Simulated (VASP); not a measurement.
# BaTe (Fm-3m) in VASP: notebook

Runs on BaTe. Level: PBEsol. Tasks: single point, relaxation of cell and atoms.

Program: VASP 6.6.1. These are calculated values, not measurements. Logs are shortened: lines on timing, memory, paths and dates and some standing lists are left out, and cuts for length are marked.

## Step 1: The crystal as given

Symmetry: Fm-3m, No. 225, cubic system. Conventional cell: a = 6.940 Å, b = 6.940 Å, c = 6.940 Å, α = 90.00°, β = 90.00°, γ = 90.00°. Ba (site symmetry m-3m) has 6 Te at 3.47 Å as nearest neighbours. Te (site symmetry m-3m) has 6 Ba at 3.47 Å as nearest neighbours.

The cell comes from a database or a generator and needn't be the stable form of this composition.

## Step 2: Single point, PBEsol

INCAR

```
SYSTEM = BaTe
PREC = Accurate ; ENCUT = 520
EDIFF = 1E-6 ; ISMEAR = 0
SIGMA = 0.02 ; LREAL = .FALSE.
LASPH = .TRUE. ; NELM = 100
ALGO = Normal ; ISIF = 2
LWAVE = .FALSE. ; LCHARG = .TRUE.
GGA = PS ; LELF = .TRUE.
LVHAR = .TRUE. ; NBANDS = 15
```

KPOINTS

```
regular mesh
0
G
  8 8 8
  0 0 0
```

POSCAR

```
BaTe
1.0
    0.0000000000      3.4701094902      3.4701094902
    3.4701094902      0.0000000000      3.4701094902
    3.4701094902      3.4701094902      0.0000000000
Ba Te
1 1
Direct
    0.0000000000      0.0000000000      0.0000000000
    0.5000000000      0.5000000000      0.5000000000
```

Potentials or basis: VASP PAW PBE potentials, release 64 (Ba_sv, Te).

Launch:

```bash
> cat potpaw_PBE.64/Ba_sv/POTCAR potpaw_PBE.64/Te/POTCAR > POTCAR
> mpirun -np 1 vasp_std > vasp.out
```

OUTCAR:

```text
SYSTEM = BaTe
   PREC = Accurate
   ENCUT = 520
   EDIFF = 1E-6
   ISMEAR = 0
   LREAL = .FALSE.
   LASPH = .TRUE.
   NELM = 100
   ISIF = 2
   GGA = PS

 ion  position               nearest neighbor table
   1  0.000  0.000  0.000-   2 3.47   2 3.47   2 3.47   2 3.47   2 3.47   2 3.47
   2  0.500  0.500  0.500-   1 3.47   1 3.47   1 3.47   1 3.47   1 3.47   1 3.47

  LATTYP: Found a face centered cubic cell.
 ALAT       =     6.9402189804

  Lattice vectors:

 A1 = (   0.0000000000,   3.4701094902,   3.4701094902)
 A2 = (   3.4701094902,   0.0000000000,   3.4701094902)
 A3 = (   3.4701094902,   3.4701094902,   0.0000000000)

Analysis of symmetry for initial positions (statically):
=====================================================================
 Subroutine PRICEL returns:
 Original cell was already a primitive cell.

 Routine SETGRP: Setting up the symmetry group for a
 face centered cubic supercell.

 Subroutine GETGRP returns: Found 48 space group operations
 (whereof 48 operations were pure point group operations)
 out of a pool of 48 trial point group operations.

The static configuration has the point symmetry O_h .

Analysis of symmetry for dynamics (positions and initial velocities):
=====================================================================
 Subroutine PRICEL returns:
 Original cell was already a primitive cell.

 Routine SETGRP: Setting up the symmetry group for a
 face centered cubic supercell.

 Subroutine GETGRP returns: Found 48 space group operations
 (whereof 48 operations were pure point group operations)
 out of a pool of 48 trial point group operations.

The dynamic configuration has the point symmetry O_h .

 Subroutine INISYM returns: Found 48 space group operations
 (whereof 48 operations are pure point group operations),
 and found     1 'primitive' translations

----------------------------------------------------------------------------------------

                                     Primitive cell

  volume of cell :      83.5718

  direct lattice vectors                    reciprocal lattice vectors
     0.000000000  3.470109490  3.470109490    -0.144087673  0.144087673  0.144087673
     3.470109490  0.000000000  3.470109490     0.144087673 -0.144087673  0.144087673
     3.470109490  3.470109490  0.000000000     0.144087673  0.144087673 -0.144087673

  length of vectors
     4.907475904  4.907475904  4.907475904     0.249567170  0.249567170  0.249567170

  position of ions in fractional coordinates (direct lattice)
     0.000000000  0.000000000  0.000000000
     0.500000000  0.500000000  0.500000000

  ion indices of the primitive-cell ions
   primitive index   ion index
                 1           1
                 2           2

----------------------------------------------------------------------------------------

 KPOINTS: regular mesh

Automatic generation of k-mesh.
 Grid dimensions read from file:
 generate k-points for:    8    8    8

 Generating k-lattice:

  Cartesian coordinates                     Fractional coordinates (reciprocal lattice)
    -0.018010959  0.018010959  0.018010959     0.125000000  0.000000000  0.000000000
     0.018010959 -0.018010959  0.018010959     0.000000000  0.125000000  0.000000000
     0.018010959  0.018010959 -0.018010959     0.000000000  0.000000000  0.125000000

  Length of vectors
     0.031195896  0.031195896  0.031195896

  Shift w.r.t. Gamma in fractional coordinates (k-lattice)
     0.000000000  0.000000000  0.000000000

 Subroutine IBZKPT returns following result:
 ===========================================

 Found     29 irreducible k-points:

 Following reciprocal coordinates:
            Coordinates               Weight
  0.000000  0.000000  0.000000      1.000000
  0.125000  0.000000  0.000000      8.000000
  0.250000  0.000000  0.000000      8.000000
  0.375000  0.000000  0.000000      8.000000
  0.500000  0.000000  0.000000      4.000000
  0.125000  0.125000  0.000000      6.000000
[... 16 lines left out ...]
  0.500000  0.250000  0.125000     48.000000
 -0.375000  0.250000  0.125000     24.000000
 [... further k-points ...]
   k-points           NKPTS =     29   k-points in BZ     NKDIM =     29   number of bands    NBANDS=     15
   number of dos      NEDOS =    301   number of ions     NIONS =      2
   total plane-waves  NPLWV =  46656
   dimension x,y,z NGX =    36 NGY =   36 NGZ =   36
   dimension x,y,z NGXF=    72 NGYF=   72 NGZF=   72
   ions per type =               1   1
   NGX,Y,Z   is equivalent  to a cutoff of  12.20, 12.20, 12.20 a.u.
   NGXF,Y,Z  is equivalent  to a cutoff of  24.39, 24.39, 24.39 a.u.
 SYSTEM =  BaTe
   PREC   = accura    normal or accurate (medium, high low for compatibility)
   ISTART =      0    job   : 0-new  1-cont  2-samecut
   ICHARG =      2    charge: 1-file 2-atom 10-const
   ISPIN  =      1    spin polarized calculation?
   LNONCOLLINEAR =      F non collinear calculations
   LSORBIT =      F    spin-orbit coupling
   LASPH  =      T    aspherical Exc in radial PAW
   ENCUT  =  520.0 eV  38.22 Ry    6.18 a.u.   9.12  9.12  9.12*2*pi/ulx,y,z
   NELM   =    100;   NELMIN=  2; NELMDL= -5     # of ELM steps
   EDIFF  = 0.1E-05   stopping-criterion for ELM
   LREAL  =      F    real-space projection
   EDIFFG = 0.1E-04   stopping-criterion for IOM
   NSW    =      0    number of steps for IOM
   IBRION =     -1    ionic relax: 0-MD 1-quasi-New 2-CG
   NFREE  =      0    steps in history (QN), initial steepest desc. (CG)
   ISIF   =      2    stress and relaxation
   ISYM   =      2    0-nonsym 1-usesym 2-fastsym
   POTIM  = 0.5000    time-step for ionic-motion
   TEBEG  =    0.0;   TEEND  =   0.0 temperature during run
   PSTRESS=    0.0 pullay stress
   NELECT =      16.0000    total number of electrons
   NUPDOWN=      -1.0000    fix difference up-down
   EMIN   =  10.00;   EMAX   =-10.00  energy-range for DOS
   EFERMI =   0.00;   METHOD = LEGACY
   ISMEAR =     0;   SIGMA  =   0.02  broadening in eV -4-tet -1-fermi 0-gaus
   EFERMI_NEDOS =   21; number of points for ismear=-14 and -15
   IALGO  =     38    algorithm
   IMIX   =      4    mixing-type and parameters
     AMIX     =   0.40;   BMIX     =  1.00
     AMIX_MAG =   1.60;   BMIX_MAG =  1.00
  volume/ion in A,a.u.               =      41.79       281.99
  Fermi-wavevector in a.u.,A,eV,Ry     =   0.943543  1.783038 12.112902  0.890273
  Thomas-Fermi vector in A             =   2.071260
   LORBIT       =      0    0 simple, 1 ext, 2 COOP (PROOUT), +10 PAW based schemes
   GGA     = PS    functional components
   LHFCALC =     F    Hartree Fock is set to
   AEXX    =    0.0000 exact exchange contribution
   IVDW    =     0    specifies the selected vdW correction
   LEPSILON=     F    determine dielectric tensor
   LRPA    =     F    only Hartree local field effects (RPA)
 non-spin polarized calculation
 Gauss-broadening in eV      SIGMA  =   0.02
  energy-cutoff  :      520.00
  volume of cell :       83.57
 maximum number of plane-waves:      2272
   NGX = 19   NGY = 19   NGZ = 19

 number of electron      16.0000000 magnetization

 Free energy of the ion-electron system (eV)
  ---------------------------------------------------
  ext. energy  EPLUGINS =         0.00000000
  ---------------------------------------------------
  free energy    TOTEN  =        -9.19068020 eV

  energy without entropy =       -9.19068020  energy(sigma->0) =       -9.19068020

 E-fermi :   2.4449     XC(G=0):  -8.5143

 val. band max:        2.3177019193   @ k =   0.0000   0.0000   0.0000
 cond. band min:       3.6888902093   @ k =   0.5000   0.5000   0.0000
 fundamental gap:      1.3711882900
 Fermi energy:         2.4449304525

 k-point     1 :       0.0000    0.0000    0.0000
  band No.  band energies     occupation
      1     -24.5984      2.00000
      2      -9.7433      2.00000
      3      -9.7433      2.00000
      4      -9.7433      2.00000
      5      -7.3203      2.00000
      6       2.3177      2.00000
      7       2.3177      2.00000
      8       2.3177      2.00000
      9       5.1648      0.00000
     10       5.1648      0.00000
     11       5.1648      0.00000
     12       5.1712      0.00000
     13       5.8382      0.00000
     14       5.8382      0.00000
     15       9.1544      0.00000

 k-point     2 :       0.1250    0.0000    0.0000
  band No.  band energies     occupation
      1     -24.5961      2.00000
      2      -9.8310      2.00000
      3      -9.7452      2.00000
      4      -9.7452      2.00000
      5      -7.1880      2.00000
      6       1.7670      2.00000
      7       2.0640      2.00000
      8       2.0640      2.00000
      9       5.1774      0.00000
     10       5.3686      0.00000
     11       5.3686      0.00000
     12       5.8804      0.00000
     13       6.3082      0.00000
     14       6.3082      0.00000
     15       9.6730      0.00000

 k-point     3 :       0.2500    0.0000    0.0000
  band No.  band energies     occupation
      1     -24.5906      2.00000
      2     -10.0158      2.00000
      3      -9.7497      2.00000
      4      -9.7497      2.00000
      5      -6.8892      2.00000
      6       0.8725      2.00000
      7       1.6006      2.00000
      8       1.6006      2.00000
      9       5.3496      0.00000
     10       5.9083      0.00000
     11       5.9083      0.00000
     12       7.1614      0.00000
     13       7.4444      0.00000
     14       7.4444      0.00000
     15      10.5999      0.00000
[... 343 lines left out ...]
 k-point    23 :       0.5000    0.2500    0.1250
  band No.  band energies     occupation
      1     -24.5820      2.00000
      2     -10.0983      2.00000
      3      -9.8321      2.00000
      4      -9.7768      2.00000
      5      -6.7249      2.00000
      6       0.4475      2.00000
      7       1.2435      2.00000
      8       1.4805      2.00000
      9       5.3161      0.00000
     10       6.8324      0.00000
     11       7.1731      0.00000
     12       7.3491      0.00000
     13       7.9824      0.00000
     14       9.6528      0.00000
     15       9.9522      0.00000

 k-point    24 :      -0.3750    0.2500    0.1250
  band No.  band energies     occupation
      1     -24.5802      2.00000
      2     -10.1271      2.00000
      3      -9.8351      2.00000
      4      -9.7879      2.00000
      5      -6.6783      2.00000
      6       0.4019      2.00000
      7       1.2334      2.00000
      8       1.2584      2.00000
      9       5.9496      0.00000
     10       6.2386      0.00000
     11       7.5558      0.00000
     12       7.8263      0.00000
     13       8.3488      0.00000
     14       9.2025      0.00000
     15      10.4172      0.00000

 [... further k-points ...]
[... 5 lines left out ...]
  --------------------------------------------------------------------------------------
  -------------------------------------------------------------------------------------
  Total        0.2099133      0.2099133      0.2099133      0.0000000      0.0000000     -0.0000000
  in kB        4.0243064      4.0243064      4.0243064      0.0000000      0.0000000     -0.0000000
  external PRESSURE =       4.0243064 kB  Pullay stress =       0.0000000 kB

 VOLUME and BASIS-vectors are now :
 -----------------------------------------------------------------------------
  energy-cutoff  :      520.00
  volume of cell :       83.57
      direct lattice vectors                 reciprocal lattice vectors
     0.000000000  3.470109490  3.470109490    -0.144087673  0.144087673  0.144087673
     3.470109490  0.000000000  3.470109490     0.144087673 -0.144087673  0.144087673
     3.470109490  3.470109490  0.000000000     0.144087673  0.144087673 -0.144087673

 POSITION                                       TOTAL-FORCE (eV/Angst)
 -----------------------------------------------------------------------------------
      0.00000      0.00000      0.00000        -0.000000      0.000000      0.000000
      3.47011      3.47011      3.47011         0.000000     -0.000000     -0.000000
 -----------------------------------------------------------------------------------
    total drift:                                0.000000      0.000000      0.000000

  FREE ENERGIE OF THE ION-ELECTRON SYSTEM (eV)
  ---------------------------------------------------
  free  energy   TOTEN  =        -9.1906802021 eV

  energy  without entropy=       -9.1906802021  energy(sigma->0) =       -9.19068020
```

Run time: 21 s. Hardware: 1 thread of AMD EPYC 9R45 (Zen 5), shared host; peak memory 0.19 GiB.

What came out:

* Free energy: -9.1907 eV
* Pressure: 0.4 GPa
* Band gap on the k mesh: 1.37 eV, indirect (least direct gap 1.76 eV)

Levels at points of the mesh, in eV from the valence-band top:
| k point | band 5 | band 6 | band 7 | band 8 | band 9 | band 10 | band 11 | band 12 |
| --- | --- | --- | --- | --- | --- | --- | --- | --- |
| (0.00, 0.00, 0.00) | -9.64 | 0.00 | 0.00 | 0.00 | 2.85 | 2.85 | 2.85 | 2.85 |
| (0.50, 0.00, 0.00) | -8.81 | -2.36 | -1.20 | -1.20 | 4.11 | 4.76 | 4.90 | 4.90 |
| (0.50, 0.50, 0.00) | -9.42 | -1.16 | -0.39 | -0.39 | 1.37 | 4.46 | 4.65 | 5.68 |

Caveat: the PAW data sets were made with another functional, which shifts forces and pressure a little; spin-orbit coupling is left out, which moves the levels of the heavy elements. A hybrid or GW would open this gap; PBEsol tends to underestimate it.

## Step 3: Relaxation of cell and atoms, PBEsol

This run uses another cell than the first one, of 44.55 Å³/atom, 1.066 times its volume.

INCAR

```
SYSTEM = BaTe
PREC = Accurate ; ENCUT = 600
EDIFF = 1E-6 ; ISMEAR = 0
SIGMA = 0.02 ; LREAL = .False.
LASPH = .True. ; NELM = 100
ALGO = Normal ; ISIF = 3
LWAVE = .False. ; LCHARG = .False.
GGA = PS ; IBRION = 2
NSW = 100 ; EDIFFG = -0.005
```

KPOINTS

```
Automatic mesh
0
Gamma
  8 8 8
  0 0 0
```

POSCAR

```
BaTe
1.0
    0.0000000000      3.5449197700      3.5449197700
    3.5449197700      0.0000000000      3.5449197700
    3.5449197700      3.5449197700      0.0000000000
Ba Te
1 1
Direct
    0.0000000000      0.0000000000      0.0000000000
    0.5000000000      0.5000000000      0.5000000000
```

Potentials or basis: VASP PAW PBE potentials, release 64 (Ba_sv, Te).

Launch:

```bash
> cat potpaw_PBE.64/Ba_sv/POTCAR potpaw_PBE.64/Te/POTCAR > POTCAR
> mpirun -np 1 vasp_std > vasp.out
```

It took 46 s on 1 thread of AMD EPYC 9R45 (Zen 5), shared host; peak memory 0.23 GiB.

It converged, with:

```yaml
Free_energy: -9.1920 eV
Relaxed_volume: 42.30 Å³/atom
Relaxed_cell: a = 4.928 Å, b = 4.928 Å, c = 4.928 Å, α = 60.00°, β = 60.00°, γ = 60.00°
Space_group_after_relaxing_to_0.05_Å: Fm-3m (No. 225)
Energy_gained_by_relaxing: 10.7 meV/atom
Ionic_steps: 3
Pressure_after_relaxing: 0.0 GPa
Band_gap_on_the_k_mesh: 1.40 eV, indirect (least direct gap 1.79 eV)
```

The path:
| step | energy change (eV) | largest force (eV/Å) | pressure (GPa) | volume (Å³) |
| --- | --- | --- | --- | --- |
| 1 | 0.0000 | 0.0000 | -1.46 | 89.09 |
| 2 | -0.0210 | 0.0000 | 0.25 | 83.96 |
| 3 | -0.0215 | 0.0000 | 0.00 | 84.60 |

Final structure:
```
Ba Te
1.0
     0.00000    3.48429    3.48429
     3.48429    0.00000    3.48429
     3.48429    3.48429    0.00000
Ba Te
1 1
Direct
  0.00000 0.00000 0.00000
  0.50000 0.50000 0.50000
```

Levels at points of the mesh, in eV from the valence-band top:
```csv
k point,band 5,band 6,band 7,band 8,band 9,band 10,band 11,band 12
"(0.00, 0.00, 0.00)",-9.61,0.00,0.00,0.00,2.81,2.86,2.86,2.86
"(0.50, 0.00, 0.00)",-8.82,-2.32,-1.17,-1.17,4.09,4.73,4.88,4.88
"(0.50, 0.50, 0.00)",-9.40,-1.16,-0.39,-0.39,1.40,4.44,4.59,5.63
```

Caveat: the PAW data sets were made with another functional, which shifts forces and pressure a little; spin-orbit coupling is left out, which moves the levels of the heavy elements.

## Step 4: Single point, PBEsol

This run uses another cell than the first one, of 44.55 Å³/atom, 1.066 times its volume.

INCAR

```
SYSTEM = BaTe
PREC = Accurate
ENCUT = 520
EDIFF = 1E-6
ISMEAR = 0
SIGMA = 0.1
LREAL = .FALSE.
LASPH = .TRUE.
NELM = 100
ALGO = Normal
ISIF = 2
LWAVE = .FALSE.
LCHARG = .FALSE.
GGA = PS
NBANDS = 15
```

KPOINTS

```
Automatic mesh
0
G
  4 4 4
  0 0 0
```

POSCAR is that of step 3.

Launch:

```bash
> cat potpaw_PBE.64/Ba_sv/POTCAR potpaw_PBE.64/Te/POTCAR > POTCAR
> mpirun -np 1 vasp_std > vasp.out
```

Wall time 9.2 s (1 thread of AMD EPYC 9R45 (Zen 5), shared host); peak memory 0.2 GiB.

The run converged. Its results:

| Quantity | Value |
| --- | --- |
| Free energy | -9.1611 eV |
| Pressure | -1.4 GPa |
| Band gap on the k mesh | 1.51 eV, indirect (least direct gap 1.89 eV) |

Levels at points of the mesh, in eV from the valence-band top:
| k point | band 6 | band 7 | band 8 | band 9 | band 10 | band 11 |
| --- | --- | --- | --- | --- | --- | --- |
| (0.00, 0.00, 0.00) | 0.00 | 0.00 | 0.00 | 2.61 | 2.88 | 2.88 |
| (0.50, 0.00, 0.00) | -2.18 | -1.07 | -1.07 | 4.01 | 4.60 | 4.76 |
| (0.50, 0.50, 0.00) | -1.14 | -0.39 | -0.39 | 1.51 | 4.34 | 4.36 |

Caveat: the PAW data sets were made with another functional, which shifts forces and pressure a little; spin-orbit coupling is left out, which moves the levels of the heavy elements. PBEsol gaps usually lie below the measured ones, often by a third to a half.

## Step 5: Single point, PBEsol (0 of 4 Ba sites taken by Mg, cell and atoms relaxed)

INCAR

```
ALGO = Fast ; EDIFF = 1E-6
ENCUT = 520 ; GGA = PS
ISIF = 2 ; ISMEAR = 0
LASPH = True ; LCHARG = True
LELF = True ; LREAL = False
LVHAR = True ; LWAVE = False
NBANDS = 42 ; NELM = 100
PREC = Accurate ; SIGMA = 0.01
```

KPOINTS

```
k-points
0
Gamma
  6 6 6
```

POSCAR

```
BaTe
1.0
    6.9402189803      0.0000000000      0.0000000000
    0.0000000000     -6.9402189803      0.0000000000
    0.0000000000      0.0000000000     -6.9402189803
Ba Te
4 4
Direct
    0.0000000000      0.0000000000      0.0000000000
    0.5000000000      0.5000000000      0.0000000000
    0.5000000000      0.0000000000      0.5000000000
    0.0000000000      0.5000000000      0.5000000000
    0.5000000000      1.0000000000      1.0000000000
    0.0000000000      0.5000000000      1.0000000000
    0.0000000000      1.0000000000      0.5000000000
    0.5000000000      0.5000000000      0.5000000000
```

Launch:

```bash
> cat potpaw_PBE.64/Ba_sv/POTCAR potpaw_PBE.64/Te/POTCAR > POTCAR
> mpirun -np 1 vasp_std > vasp.out
```

It took 3.9 min on 1 thread of AMD EPYC 9R45 (Zen 5), shared host; peak memory 0.49 GiB.

It converged, with:

```yaml
Free_energy: -36.7630 eV
Pressure: 0.4 GPa
Band_gap_on_the_k_mesh: 1.37 eV
```

Levels at points of the mesh, in eV from the valence-band top:
```csv
k point,band 28,band 29,band 30,band 31,band 32,band 33,band 34,band 35,band 36,band 37
"(0.00, 0.00, 0.00)",-0.39,-0.39,0.00,0.00,0.00,1.37,1.37,1.37,2.85,2.85
"(0.50, 0.00, 0.00)",-0.98,-0.32,-0.32,-0.32,-0.32,1.95,1.95,3.45,3.45,3.45
"(0.50, 0.50, 0.00)",-1.12,-0.82,-0.82,-0.82,-0.82,3.76,3.76,3.76,3.77,4.04
"(0.50, 0.50, 0.50)",-1.20,-1.20,-1.20,-1.20,-1.20,4.11,4.11,4.11,4.11,4.76
```

Caveat: the PAW data sets were made with another functional, which shifts forces and pressure a little; spin-orbit coupling is left out, which moves the levels of the heavy elements.

## Step 6: Summary

| task | cell | k mesh | cutoff (eV) | smearing | gap on the mesh (eV) | pressure (GPa) |
| --- | --- | --- | --- | --- | --- | --- |
| single point | Fm-3m, 41.79 Å³/atom | 8 × 8 × 8 | 520 | gaussian 0.02 eV | 1.37 | 0.4 |
| relaxation of cell and atoms | relaxed | 8 × 8 × 8 | 600 | gaussian 0.02 eV | 1.40 | 0.0 |
| single point | Fm-3m, 44.55 Å³/atom | 4 × 4 × 4 | 520 | gaussian 0.1 eV | 1.51 | -1.4 |
| single point | 0 of 4 Ba sites taken by Mg, cell and atoms relaxed | 6 × 6 × 6 | 520 | gaussian 0.01 eV | 1.37 | 0.4 |

Alike in all rows: level PBEsol; potentials or basis VASP PAW PBE potentials, release 64 (Ba_sv, Te); no spin polarisation.

Caveats: the PAW data sets were made with another functional, which shifts forces and pressure a little; spin-orbit coupling is left out, which moves the levels of the heavy elements.

Absolute energies hang on the potentials; compare differences alone.
